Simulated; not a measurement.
# LiAg: from the listed structure to its properties

The task here is to estimate one member of a computed series from the others.

Computed with an electronic-structure code (DFT r2SCAN, scalar-relativistic, plane waves, PAW, unless a step's input says otherwise).

## The system as given

Symmetry: Pm-3m, No. 221, cubic system. Conventional cell: a = 3.168 Å, b = 3.168 Å, c = 3.168 Å, α = 90.00°, β = 90.00°, γ = 90.00°. Li (site symmetry m-3m) has 8 Ag at 2.74 Å as nearest neighbours. Ag (site symmetry m-3m) is surrounded by 8 Li at 2.74 Å.

As a file:

```cif
data_structure
_symmetry_space_group_name_H-M 'Pm-3m'
_symmetry_Int_Tables_number 221
_cell_length_a 3.1680
_cell_length_b 3.1680
_cell_length_c 3.1680
_cell_angle_alpha 90.000
_cell_angle_beta 90.000
_cell_angle_gamma 90.000
_cell_volume 31.79
loop_
_atom_site_label
_atom_site_type_symbol
_atom_site_symmetry_multiplicity
_atom_site_Wyckoff_symbol
_atom_site_fract_x
_atom_site_fract_y
_atom_site_fract_z
_atom_site_occupancy
Li1 Li 1 a 0.00000 0.00000 0.00000 1
Ag1 Ag 1 b 0.50000 0.50000 0.50000 1
```

Source of the structure: the Crystallography Open Database.

Set-up of the first run:

(A quick probe on a coarse mesh, which set the mesh and smearing, is not shown.)

Input file input.yaml:

```yaml
crystal:
  lattice:
    - [3.168, 0.0, 0.0]
    - [0.0, 3.168, 0.0]
    - [0.0, 0.0, 3.168]
  atoms:
    - { symbol: Li, position: [0.0, 0.0, 0.0] }
    - { symbol: Ag, position: [0.5, 0.5, 0.5] }
basis:
  ecutwfc: 500
kpoints:
  mp_grid: { grid: [14, 14, 14] }
hamiltonian:
  xc: r2scan
scf:
  occupations: { method: gaussian, width: 0.1 }
output:
  forces: true
  stress: true
  eigenvalues: true
  write_density: true
  write_potential: true
  elf: true
  volumetric_format: npy
relax:
  adjacent_minimum: "off"
  f_tol: 0.005
  max_steps: 80
  cell: { stress_tol: 0.05 }
```

Started as:

```console
$ dft run input.yaml --threads 1 --pin off --max-ram 2560MiB --backend cpu --events-out ev --progress --plain --runs-dir out
```

Steps of the session up to this table: Relaxing cell and atoms; Electronic structure at the relaxed geometry; Volume × 0.97; Volume × 1.03; The cell scaled to 0.94 of its volume; The cell scaled to 1.06 of its volume.

One of the session's tables, all rows but one given; the rest of the session is left out.

It belongs to the step «Fit of the equation of state». 

| volume (Å³/atom) | energy above the lowest point (meV/atom) | pressure (GPa) |
| --- | --- | --- |
| 14.616 | 8.8 | 3.22 |
| 15.083 | ? | ? |
| 15.549 | 0.0 | -0.01 |
| 16.016 | 1.8 | -1.26 |
| 16.482 | 7.0 | -2.31 |

**Question.** Estimate the row for volume (Å³/atom) = 15.083.

Worked estimate for «energy above the lowest point (meV/atom)». A straight line through the neighbours (14.616, 8.8) and (15.549, 0.0) gives 8.8 + (0.0 − 8.8) × (15.083 − 14.616) / (15.549 − 14.616) = 4.4; a parabola fitted to 3 rows on both sides gives 2.3.

**Answer.** energy above the lowest point (meV/atom): 2.1; pressure (GPa): 1.47. In «energy above the lowest point (meV/atom)» the line misses by +2.3 and the parabola by +0.2.

To keep in mind: The start is a reported cell, which holds thermal expansion that this zero-temperature run lacks.

Wall time of the runs with 2 atoms in the input, where recorded: r2SCAN single point (6 runs), 1.6 to 16 s each; r2SCAN cell relaxation, 15 s. They ran on one thread of Intel Xeon 6975P-C (Granite Rapids). This isn't a like-for-like benchmark. The hosts were shared, so the times are rough. The program was a development build.
